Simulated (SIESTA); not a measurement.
**GeSe under changes of volume**

One of the cells (23.018 Å³/atom); the others are scaled copies at fixed shape and fractional positions:

```
Se Ge
1.0
    10.86146    0.00000    0.00000
     0.00000    3.84530    0.00000
     0.00000    0.00000    4.40901
Se Ge
4 4
Cartesian
  1.6075 0.9613 2.2177
  7.0382 0.9613 4.3958
  3.8232 2.8840 0.0132
  9.2540 2.8840 2.1913
  9.5472 0.9613 0.4674
  4.1165 0.9613 1.7371
  6.7450 2.8840 2.6719
  1.3142 2.8840 3.9417
```

```yaml
Program: SIESTA 5.4.2
Functional: PBE
Potentials_or_basis: PseudoDojo 0.4 standard (PBE files)
Basis: DZP (energy shift 0.003 Ry; two zetas on semicore shells)
Grid_cutoff: 800 Ry
Energy_shift: 0.003 Ry
k_mesh: 3 × 7 × 6
Occupations: fermi-dirac, width 0.05 eV
Spin: no spin polarisation
```

| volume (Å³/atom) | energy over the lowest point (meV/atom) | pressure (GPa) | gap on the mesh (eV) | largest force (eV/Å) |
| --- | --- | --- | --- | --- |
| 21.213 | 93.99 | 10.4 | 0.54 | 1.227 |
| 21.664 | 67.55 | 8.6 | 0.59 | 1.025 |
| 22.115 | ? | ? | ? | ? |
| 23.018 | 15.43 | 4.1 | 0.73 | 0.571 |
| 23.469 | 5.92 | 2.7 | 0.77 | 0.440 |
| 23.921 | 0.00 | 1.5 | 0.80 | 0.325 |

Q: What does the run at 22.115 Å³/atom give?

A: Energy over the lowest point 45.83 meV/atom; pressure 6.9 GPa; gap on the mesh 0.64 eV; largest force 0.886 eV/Å.

Worked out: A Birch-Murnaghan fit of order 3 (a polynomial in V^(-2/3)) to the other rows has its minimum at 24.56 Å³/atom, just outside them, with B0 = V·E''(V) = 56 GPa and B' = 3.2 at fixed shape and positions, which overstates the stiffness. It gives 45.90 meV/atom at 22.115 Å³/atom, against the run's 45.83, and -dE/dV = 6.9 GPa, against 6.9. A straight line through the other rows of the gap, of slope 2.2 eV per unit of ln V, gives 0.63 eV, against the run's 0.64.

Energies are extrapolated to zero smearing.

Caveats: an odd mesh through Γ misses points on the zone boundary, where band edges often lie; the basis of atomic orbitals isn't converged, which shifts pressures, moduli and gaps; forces of over 1 eV/Å show positions far from the minimum, so gaps and moduli don't describe the material at rest (some runs). Spin-orbit coupling on Ge, Se is left out.

Time and hardware: 6 timed runs behind this (PBE single point; inputs of 8 atoms) needed 5 to 6 min of wall time each (median 5.3 min), on one thread of Intel Xeon Platinum 8259CL (Skylake/Cascade Lake). Launch command of the longest: `siesta GeSe.fdf > GeSe.out 2>&1`. The hosts were shared, so the times are rough.
